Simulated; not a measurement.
**How far is PAW off for Pt?**

```yaml
crystal:
  lattice:
    - [0.00000, 1.97158, 1.97158]
    - [1.97158, 0.00000, 1.97158]
    - [1.97158, 1.97158, 0.00000]
  atoms:
    - { symbol: Pt, position: [0.00000, 0.00000, 0.00000] }
```

The cell is the one relaxed in the Materials Project (mp-126), not relaxed further here; entries there can be hypothetical.

No spin–orbit coupling, which matters for the heavy atoms here.

All numbers are computed: DFT, r2SCAN, PAW with the program's default frozen-core files, scalar-relativistic; DFT, r2SCAN, all-electron LAPW, scalar-relativistic.

For PAW: a Γ-centred 16×16×16 k mesh, Fermi–Dirac smearing of 0.05 eV, cutoff 500 eV, no spin polarisation; the PAW files were made with PBE, and the program remakes their frozen cores for this functional. LAPW targets a basis error of 0.25 meV/atom. The runs share mesh, smearing and spin set-up. Plane-wave (PAW) pressures include the program's estimate of the Pulay term.

Stress and pressure are positive in compression.

Levels count from the Fermi level.

| quantity | PAW | LAPW |
| --- | --- | --- |
| pressure (GPa) | -0.67 | -0.59 |
| highest filled level at X (eV) | -0.041 | -0.041 |
| lowest empty level at X (eV) | 0.530 | 0.530 |
| highest filled level at W (eV) | -2.031 | -2.032 |
| lowest empty level at W (eV) | 0.533 | 0.534 |
| highest filled level at Γ (eV) | -1.692 | -1.692 |
| lowest empty level at Γ (eV) | 15.418 | 15.406 |

PAW's pressure differs from the LAPW value by -0.08 GPa.

Of two timed runs behind this, the shorter needed 7.6 s of wall time and the longer 35 s, on one thread (processor not recorded). The program was a development build.
